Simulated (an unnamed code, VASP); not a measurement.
# Cross-check of Si54C53 (V_C1) between VASP and the unnamed code

Wanted: the spread between two codes on one cell, functional and k mesh. The cell is taken from a series of runs on this material, whose earlier steps may have relaxed, scaled, displaced or heated it; both programs get it as it stands.

Calculated with the unnamed code; plane waves, with VASP 6.6.1 beside it; r2SCAN.

## Step 1: Starting point

The cell holds 107 atoms: 54 Si and 53 C. Cell: a = 8.959 Å, b = 8.959 Å, c = 14.655 Å, α = 90.0°, β = 90.0°, γ = 120.0°. It derives from SiC (SiC (P6_3mc)). Nearest the centre at fractional (0.556, 0.444, 0.542): Si53 at 1.72 Å, Si27 at 1.73 Å, Si47 at 1.73 Å, Si29 at 1.78 Å, C75 at 2.82 Å, C103 at 2.83 Å, C100 at 2.87 Å, C65 at 2.89 Å.

## Step 2: VASP: single point, r2SCAN

With cell and atoms fixed, the geometry can't cause a difference; cores, projectors, grids and the points listed under the comparison can.

Lines of VASP's logs that name or quote its potential files are left out.

INCAR

```
SYSTEM = Si54C53
PREC = Accurate
ENCUT = 580
EDIFF = 1E-06
NELM = 120
ISMEAR = -1
SIGMA = 0.01
LREAL = Auto
ALGO = Normal
METAGGA = R2SCAN
LASPH = .TRUE.
NBANDS = 288
LORBIT = 11
LWAVE = .FALSE.
LCHARG = .FALSE.
ISIF = 2
ISYM = 0
GGA_COMPAT = .FALSE.
EFERMI = MIDGAP
LMIXTAU = .TRUE.
KPAR = 4
```

POSCAR

```
Si54C53
1.0
    8.9589150803      0.0000000000      0.0000000000
   -4.4794575402      7.7586480499      0.0000000000
    0.0000000000      0.0000000000     14.6546284706
Si C
54 53
Direct
    0.1127325892      0.2234550511      0.8327525803
    0.2174425445      0.1053955009      0.3321286640
    0.2264243542      0.1162175136      0.6648176065
[... 1 atom line left out ...]
    0.9980641235      0.9997835028      0.4994295447
[... 2 atom lines left out ...]
    0.2190025084      0.4413319001      0.3331769661
    0.2252842982      0.4456271300      0.6659766952
[... 1 atom line left out ...]
    0.9977035786      0.3325367813      0.4998622767
[... 5 atom lines left out ...]
    0.9951790233      0.6638769424      0.5005678890
[... 1 atom line left out ...]
    0.4491704798      0.2301974077      0.8287907495
    0.5519184766      0.1058599288      0.3325319239
    0.5567198340      0.1161177084      0.6652816518
[... 1 atom line left out ...]
    0.3275787502      0.9914408714      0.4995148703
[... 1 atom line left out ...]
    0.4465873993      0.5583414443      0.8331649740
    0.5516843410      0.4402449875      0.3327675122
    0.5727625009      0.4737535842      0.6587799164
[... 1 atom line left out ...]
    0.3435800366      0.3208854219      0.4955280401
[... 2 atom lines left out ...]
    0.5535380491      0.7717376083      0.3366772911
    0.5562210032      0.7843158837      0.6677690665
[... 1 atom line left out ...]
    0.3330320554      0.6627580642      0.5003072650
[... 5 atom lines left out ...]
    0.6663395406      0.9997072064      0.4994371450
[... 1 atom line left out ...]
    0.7810318118      0.5588299882      0.8337914333
    0.8858188079      0.4417092697      0.3335996726
    0.8882073586      0.4460793069      0.6662567096
[... 1 atom line left out ...]
    0.6398140926      0.3228214464      0.4968165093
[... 2 atom lines left out ...]
    0.8828233011      0.7718585400      0.3363911196
    0.8956697286      0.7848354331      0.6677770345
[... 1 atom line left out ...]
    0.6644269429      0.6605131381      0.5155790617
[... 3 atom lines left out ...]
    0.1130874910      0.2238725451      0.7079069533
[... 1 atom line left out ...]
    0.2182911625      0.1037402821      0.5405887104
[... 5 atom lines left out ...]
    0.2302706054      0.4398091458      0.5409261752
[... 2 atom lines left out ...]
    0.9970867961      0.6636296553      0.3755035231
[... 5 atom lines left out ...]
    0.3296757850      0.9959681558      0.3744059517
    0.4537000273      0.2395621493      0.7003965291
[... 1 atom line left out ...]
    0.5502409462      0.1050200741      0.5410831308
[... 2 atom lines left out ...]
    0.3281452204      0.3277464628      0.3717075191
    0.4462435398      0.5621075717      0.7087207406
    0.5542647642      0.4434249553      0.2080634222
[... 2 atom lines left out ...]
    0.3302019112      0.6632503649      0.3753513242
[... 2 atom lines left out ...]
    0.5539880272      0.7796113485      0.5432804393
[... 3 atom lines left out ...]
    0.7784504892      0.2240420557      0.7079894976
[... 4 atom lines left out ...]
    0.6620459799      0.3284035995      0.3728174556
    0.7860059889      0.5632478741      0.7098099488
[... 1 atom line left out ...]
    0.8735868860      0.4403556923      0.5411320829
[... 2 atom lines left out ...]
    0.6600358758      0.6557715040      0.3837593167
    0.7796310662      0.8916663548      0.7086638265
[... 1 atom line left out ...]
    0.8927569430      0.7818341181      0.5435205341
    0.7780372755      0.8887736434      0.0425092785
```

KPOINTS

```
Points of the shifted mesh
8
Reciprocal
 0.2500000000  0.2500000000  0.2500000000 1
 0.2500000000  0.2500000000  0.7500000000 1
 0.2500000000  0.7500000000  0.2500000000 1
 0.2500000000  0.7500000000  0.7500000000 1
 0.7500000000  0.2500000000  0.2500000000 1
 0.7500000000  0.2500000000  0.7500000000 1
 0.7500000000  0.7500000000  0.2500000000 1
 0.7500000000  0.7500000000  0.7500000000 1
```

PAW data sets: Si and C (PBE family, release 64).

Started as:

```
$ mpirun -np 8 vasp_std
```

Numbers of over 12 decimals in the logs are rounded to 6 here.

The program printed:

```text
[banner, memory and clock lines left out]
running    8 mpi-ranks, on    1 nodes
[...]
|                                                                             |
|           W    W    AA    RRRRR   N    N  II  N    N   GGGG   !!!           |
|           W    W   A  A   R    R  NN   N  II  NN   N  G    G  !!!           |
|           W    W  A    A  R    R  N N  N  II  N N  N  G       !!!           |
|           W WW W  AAAAAA  RRRRR   N  N N  II  N  N N  G  GGG   !            |
|           WW  WW  A    A  R   R   N   NN  II  N   NN  G    G                |
|           W    W  A    A  R    R  N    N  II  N    N   GGGG   !!!           |
|                                                                             |
|     For optimal performance we recommend to set                             |
|       NCORE = 2 up to number-of-cores-per-socket                            |
|     NCORE specifies how many cores store one orbital (NPAR=cpu/NCORE).      |
|     This setting can greatly improve the performance of VASP for DFT.       |
[...]
|               ----> ADVICE to this user running VASP <----                  |
|                                                                             |
|     You enforced a specific xc type in the INCAR file but a different       |
|     [... a line on the potential file left out ...]
|     I HOPE YOU KNOW WHAT YOU ARE DOING!                                     |
|                                                                             |

 LDA part: xc-table for (None), standard interpolation
 POSCAR, INCAR and KPOINTS ok, starting setup
[...]
entering main loop
       N       E                     dE             d eps       ncg     rms          rms(c)
DAV:   1     0.126760461329E+04    0.12676E+04   -0.22013E+05  4608   0.154E+03
DAV:   2    -0.102968279553E+04   -0.22973E+04   -0.21704E+04  5592   0.264E+02
DAV:   3    -0.118888370464E+04   -0.15920E+03   -0.15735E+03  5600   0.646E+01
DAV:   4    -0.119214774585E+04   -0.32640E+01   -0.32498E+01  5536   0.101E+01
[...]
DAV:  30    -0.102245507422E+04   -0.18861E-05   -0.11464E-06  2568   0.199E-03    0.365E-03
DAV:  31    -0.102245507527E+04   -0.10447E-05   -0.46234E-07  2552   0.113E-03    0.143E-03
DAV:  32    -0.102245507558E+04   -0.30757E-06   -0.79855E-08  2544   0.546E-04
   1 F= -.10224551E+04 E0= -.10224551E+04  d E =0.000000E+00
```

From OUTCAR (step 2):

```text
  FREE ENERGIE OF THE ION-ELECTRON SYSTEM (eV)
  ---------------------------------------------------
  free  energy   TOTEN  =     -1022.4550755765 eV

  energy  without entropy=    -1022.4550755765  energy(sigma->0) =    -1022.45507558
```

The run ends at a pressure of 23.20 GPa, with forces up to 0.30 eV/Å.

## Step 3: unnamed code: single point, r2SCAN

The unnamed code runs on its PAW soft_1 files.

The same cell, functional, mesh and smearing now go to the unnamed code.

input.yaml

```yaml
crystal:
  checkpoint: "../q0.relax.run"
  host: checkpoint
basis:
  ecutwfc: 500
  xc_grid: 2
hamiltonian:
  xc: r2scan
  pseudopotentials: { kind: paw, paw: { folder: soft_1 } }
kpoints:
  mp_grid: { grid: [2, 2, 2], shift: [0.5, 0.5, 0.5] }
scf:
  occupations: { method: fermi_dirac, width: 0.01 }
  max_iter: 100
output:
  forces: true
  eigenvalues: true
  charged_corrections:
    epsilon: [7.09, 7.09, 7.35]
    static_epsilon: [10.43, 10.43, 10.95]
    defect_position: [0.555556, 0.444444, 0.541528]
  eigenstates: { localisation: true }
  populations: true
  band_densities: [{ bands: [v1, v1] }, { bands: [c1, c1] }]
  write_density: true
  write_potential: true
  volumetric_format: npy
checkpoint:
  read: "../q0.relax.run"
  write: "../q0.point.run"
  compress: false
  write_wavefunctions: false
  write_every: 100000
```

Started as:

```
$ dft run input.yaml --threads 8 --pin off --max-ram 15073MiB --backend cpu --events-out ev --progress --plain --runs-dir out
```

The program printed:

```text
crystal.checkpoint: the structure is that of <dir>, a `relax` run, at its step 9: its result, under r2scan at a charge of 0 e; 107 atoms read, 0 with a starting moment; crystal.structure_sha256 for this input is
Engine: dft, aarch64-unknown-linux-gnu
Pseudopotentials: kind: paw
Pseudopotential: Si, paw, valence charge 4, recommended cutoff 500 eV (meta_gga), soft_1/Si.paw
Pseudopotential: C, paw, valence charge 4, recommended cutoff 500 eV (meta_gga), soft_1/C.paw
Functional definition: r2SCAN
  parameter k0 = 0.174
  parameter k1 = 0.065
  parameter a1 = 4.9479
  exchange = r2scan_x(k0 = k0, k1 = k1, a1 = a1)
  correlation = r2scan_c
Crystal: 107 atoms, lattice volume = 1018.630 Å³
Basis set: ecut = 500 eV, 25889 PW (Γ), exchange–correlation on 144×144×216 points (8 copies of the dense FFT grid, shifted against one another)
Bands: 321, of which v1, the nominal top of the filled ones, is band 214 counted from 1 (213 counted from 0)
Symmetry: 1 space group operations
Space group: P1 (ITA 1), of the structure as read, at distance tolerance 1.0e-4 Å
k-points: 4 of 8 (time reversal used)
Non-local potential: Si, projectors of the file, l = 0: 2, l = 1: 2, l = 2: 1
Non-local potential: C, projectors of the file, l = 0: 2, l = 1: 2, l = 2: 1
PAW form: soft (Blöchl's): semilocal exchange-correlation on the pseudo side does not see the compensation charge
PAW frozen core: Si, regenerated for the run's functional (the file was generated under x = pbe(κ = 0.804, μ = 0.219515), c = pbe(β = 0.066725))
PAW frozen core: C, regenerated for the run's functional (the file was generated under x = pbe(κ = 0.804, μ = 0.219515), c = pbe(β = 0.066725))
PAW one-centre angular grid: Si, 302 points (default); XC on 160 Gauss nodes
PAW one-centre angular grid: C, 302 points (default); XC on 219 of its mesh's 2255 points in the sphere
Initial density: read from a saved state, or passed on in memory by an earlier SCF of this step, an earlier step, the calling program or the single point that the run made first
Initial wavefunctions: pseudopotential atomic-orbital guess — the wavefunctions supplied were not used: k-point sampling differs
Functional: x = r2scan, c = r2scan; τ floored in thin density (d = 2e-4 eV/Å³)
iter 1 solved again at ethr=2.37e-5 eV; its pass at ethr=3.10e-3 eV (dr2=1.01e-1 eV) is discarded
SCF iter   1: F=—  HF=-47868.700932 eV  |F-HF|=—  |Δ(HF+E_count)|=         —  Δρ=3.32e-3  dr2=9.90e-2  dr2_τ=5.27e-3  ethr=2.37e-5  ⟨swp⟩=10.0  Hψ=9731  notcnv=0
preconditioner: auto → Resta (q_TF=auto, 2.361 Å⁻¹)  ε∞=4.3  [insulator: Δε(μ)=1.105 eV  Ē_g=13.341 eV  σ=0.010 eV  W_gap=1.00  n_scr=244 (ndim 8)  ℏωp=24.1 eV  f_vac=0.000  D(μ)=0.00/eV (n_scr^D=0)  ε∞_Penn≈4.3]
SCF iter   2: F=—  HF=-47868.698158 eV  |F-HF|=—  |Δ(HF+E_count)|=   2.77e-3  Δρ=1.76e-3  dr2=2.05e-2  dr2_τ=6.82e-4  ethr=2.31e-5  ⟨swp⟩=6.0  Hψ=2740  notcnv=0  defer=1
SCF iter   3: F=—  HF=-47868.702493 eV  |F-HF|=—  |Δ(HF+E_count)|=   4.34e-3  Δρ=4.50e-4  dr2=1.29e-3  dr2_τ=6.77e-5  ethr=4.80e-6  ⟨swp⟩=5.0  Hψ=2403  notcnv=0  defer=101
SCF iter   4: F=—  HF=-47868.703073 eV  |F-HF|=—  |Δ(HF+E_count)|=   5.80e-4  Δρ=4.92e-5  dr2=2.62e-5  dr2_τ=2.70e-6  ethr=3.01e-7  ⟨swp⟩=2.8  Hψ=2038  notcnv=0  defer=102
SCF iter   5: F=—  HF=-47868.703229 eV  |F-HF|=—  |Δ(HF+E_count)|=   1.56e-4  Δρ=1.50e-5  dr2=2.22e-6  dr2_τ=2.36e-7  ethr=6.12e-9  ⟨swp⟩=2.0  Hψ=1842  notcnv=0  defer=102
SCF iter   6: F=-47868.703230 eV  HF=-47868.703230 eV  |F-HF|=2.76e-10  |Δ(HF+E_count)|=   5.90e-7  Δρ=2.55e-6  dr2=6.91e-8  dr2_τ=5.61e-9  ethr=2.34e-11  ⟨swp⟩=14.2  Hψ=11461  notcnv=0
SCF 1 converged in 6 iterations: F = -47868.703230 eV  dr2 = 6.91e-8
  greatest PAW one-centre occupation: 0.677 electrons in one spin orbital (limit 2), on the C atom at site 105 (counted from 0), in its partial waves of l = 0
SCF converged after 6 iterations
Free energy (F): -47868.703230 eV
Harris-Foulkes:  -47868.703230 eV  (|F-HF|=2.76e-10)
Internal energy: -47868.703230 eV  (E = F + TS)
E sigma→0 (E₀):  -47868.703230 eV
Fermi energy:    12.325577 eV
--- Per-component energies (eV) ---
  E_band       = 1750.778822
  E_kinetic    = 7398.100373
  E_local      = -4861.384012  (includes V_loc(G=0)·N_el)
  E_nonlocal   = 2409.654971
  E_hartree    = 1724.094135
  E_xc         = -5519.818176
  E_vxc        = -6419.447785  (∫ρ·V_xc dr)
  E_paw        = -33395.742941  (= ΣΔE_a)
  E_vpaw       = -521.306189  (= ΣTr[D̂ρ^β])
  E_aug_tail   = 0.000768  (compensation charges beyond the density's cutoff)
  E_vtau       = 296.973894  (kinetic-family band-sum trace: ∫τ·v_τ [+ j·A + Jᵃ·Aᵃ] dr)
  E_ewald      = -15618.167945
  E_core_change = -5.440403  (= ΣΔE_core)
  E_smearing   = -0.000000  (= −TS)
  E_closure    = 0.000000  (closes the sum)
  Σ components = -47868.703230   (vs F -47868.703230, Δ=0.00e0)
--- Forces (eV/Å), atoms counted from 1 ---
[...]
k-point 3: bands = [... 210 lower, 10.1879, 10.2169, 10.4362, 11.7587, 12.9969, 13.2046, 13.3044, 13.5025, ... 103 higher]
--- Löwdin populations: 107 sites ---
  site symbol       q [e]
     0     Si      2.8719
     1     Si      2.8686
     2     Si      2.8913
     3     Si      2.8876
     4     Si      2.8735
     5     Si      2.8887
     6      C      5.0425
     7      C      5.0427
     8      C      5.0279
     9      C      5.0270
    10      C      5.0169
    11      C      5.0283
    12     Si      2.8742
    13     Si      2.8694
    14     Si      2.8935
    15     Si      2.8888
    16     Si      2.9116
    17     Si      2.8876
    18      C      5.0413
    19      C      5.0384
    20      C      5.0231
    21      C      5.0270
    22      C      4.9747
    23      C      5.0299
[...]
99     Si      3.2177
   100     Si      2.8884
   101      C      5.0444
   102      C      4.9912
   103      C      5.0283
   104      C      5.0195
   105      C      5.0222
   106      C      5.0284
  spilling = 0.010700 (of n_electrons = 428.000000)
--- Band densities, each state counted as filled ---
  window                                       electrons  max residual (eV)  cut levels
  bands: [v1, v1]                               2.000000             3.5e-9           0
  bands: [c1, c1]                               2.000000             4.9e-4           0
```

Wall time 80 s (8 threads of Arm Neoverse V2, shared host); peak memory 7.4 GiB.

In the SCF lines HF is the Harris–Foulkes energy and dr2 the Hartree energy of the density residual, in eV; the loop may stop once dr2 is under the threshold and the program's other checks hold. Hψ counts applications of the Hamiltonian.

## Step 4: Comparison

Known differences besides the potentials themselves: VASP keeps PBE cores, the unnamed code makes them for the functional; the cutoff is 500 eV in the unnamed code and 580 eV in VASP (PREC = Accurate, projectors in real space). Total energies have different zeros and are not compared.

The two programs side by side:

| quantity | unnamed code | VASP | difference |
| --- | --- | --- | --- |
| gap on the k mesh (eV) | 1.104 | 1.107 | -0.003 |

Forces on 9 of the 107 atoms, those with the largest forces and the largest differences (eV/Å; atoms numbered as in POSCAR):

```
atom         unnamed x, y, z            VASP x, y, z
 Si5   -0.157, 0.062, -0.106   -0.156, 0.059, -0.100
Si23    0.182, -0.086, 0.003    0.182, -0.086, 0.007
Si27   -0.200, -0.005, 0.199    -0.199, 0.008, 0.220
Si29   -0.030, 0.119, -0.107   -0.040, 0.096, -0.118
Si47    0.131, 0.051, -0.226    0.141, 0.035, -0.236
Si51    0.075, -0.038, 0.194    0.077, -0.042, 0.194
Si53  -0.130, -0.065, -0.062  -0.130, -0.040, -0.056
 C59     0.054, 0.115, 0.133     0.057, 0.112, 0.138
 C97   0.177, -0.081, -0.133   0.173, -0.076, -0.140
```

The forces differ by 4.2 meV/Å r.m.s., which is 7.1 % of the r.m.s. force of 0.059 eV/Å (both taken over all components). A gap on the mesh is an upper bound, since the band edges may lie between its points.

## Step 5: Summary of results

```yaml
r_m_s_force_difference_single_point_r2scan: 4.2 meV/Å
```

In words: The r.m.s. force difference is 4.2 meV/Å (single point, r2SCAN), within the 12 meV/Å picked in this series as the mark of a large difference. Such differences can come from data sets, numerical settings and the points named under the comparisons, not from the functional's error against experiment.

[Lines on the potential files, build, host, timing and source positions are cut from VASP's logs without a mark.]

[Logs are printed without paths, hosts, clocks, repeated set-up lines and the standing remarks that a program may print on its own settings, such as how far it seeks lower states.]

[Hosts, paths, dates, database ids (printed as entryN), source tags and the programs' standing remarks are cut or masked in the printed files.]

[VASP runs that did not converge can be left out without a line of their own.]
